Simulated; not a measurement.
CaZrGeO5 — 17O NMR of the central transition

Cell: a Materials Project structure (computed, not necessarily an observed phase), atoms as given.

Space group P-1 (No. 2); a = 5.6718, b = 5.8192, c = 7.5447 Å, α = 104.13°, β = 102.02°, γ = 107.20°.

| site | Wyckoff | site symmetry | x | y | z |
| --- | --- | --- | --- | --- | --- |
| Ca | 2i | 1 | 0.8424 | 0.1767 | 0.2218 |
| Zr3 | 1h | -1 | 0.5000 | 0.5000 | 0.5000 |
| Zr4 | 1e | -1 | 0.5000 | 0.5000 | 0.0000 |
| Ge | 2i | 1 | 0.8163 | 0.1755 | 0.7495 |
| O7 | 2i | 1 | 0.4019 | 0.5758 | 0.7497 |
| O9 | 2i | 1 | 0.1069 | 0.2463 | 0.9342 |
| O11 | 2i | 1 | 0.7793 | 0.8766 | 0.5957 |
| O13 | 2i | 1 | 0.1850 | 0.6067 | 0.3780 |
| O15 | 2i | 1 | 0.4208 | 0.8346 | 0.1271 |

One atom of each set is listed.

The numbers come from a DFT calculation (PBE, plane waves and PAW, scalar-relativistic, 420 eV cutoff, Γ-centred 5×4×4 k-points, Fermi–Dirac smearing 0.02 eV).

17O has I = 5/2 and Q = -25.58 mb (Pyykkö 2018); at 7.05 T its Larmor frequency is ν₀ = 40.7 MHz. Only the quadrupole interaction is simulated: positions count from each site's isotropic chemical shift, and shift anisotropy, dipolar and J coupling are left out, though they dominate static lines narrower than about 10 kHz.

**Question.** Simulate the second-order pattern (static powder, Gaussian broadening 1 kHz) of site O13 (1 Ge at 1.77 Å, 1 Zr at 2.16 Å; also 2 Ca at 2.48–3.03 Å).

**Answer.** The calculation gives C_Q = -5.73 MHz and η = 0.20, so ν_Q = 0.859 MHz and the centre of gravity lies at -121 ppm (-4.91 kHz).

offset (kHz), height and a bar:
```
   -21.27          0 
   -20.19          4 #
   -19.11         37 ###########
   -18.03         53 ################
   -16.95         57 #################
   -15.87         62 ###################
   -14.79         70 #####################
   -13.71         87 ##########################
   -12.63        100 ##############################
   -11.55         77 #######################
   -10.47         66 ####################
    -9.39         60 ##################
    -8.31         56 #################
    -7.23         54 ################
    -6.16         52 ###############
    -5.08         50 ###############
    -4.00         49 ###############
    -2.92         49 ###############
    -1.84         49 ###############
    -0.76         49 ###############
     0.32         42 #############
     1.40         39 ############
     2.48         41 ############
     3.56         44 #############
     4.64         49 ###############
     5.72         57 #################
     6.80         74 ######################
     7.87         98 #############################
     8.95         68 ####################
    10.03         39 ############
    11.11          4 #
    12.19          0
```

At O13 V_zz points along the shorter of its two bonds, to Ge (within 4°).

The largest force is 0.3 eV/Å, so the atoms aren't at the calculated equilibrium and relaxing them would move these values. Without spin–orbit coupling (the program notes it for Zr) the gradients can shift by some per cent, and by up to a factor of two, as the program warns.

Cost: the run behind this (16 atoms in its input) took 35 s on one thread of Intel Xeon Platinum 8488C (Sapphire Rapids). Launch command: `dft run input.yaml --threads 1 --pin off --max-ram 2560MiB --backend cpu --events-out ev --progress --plain --runs-dir out`. The host was shared, and the program was a development build.
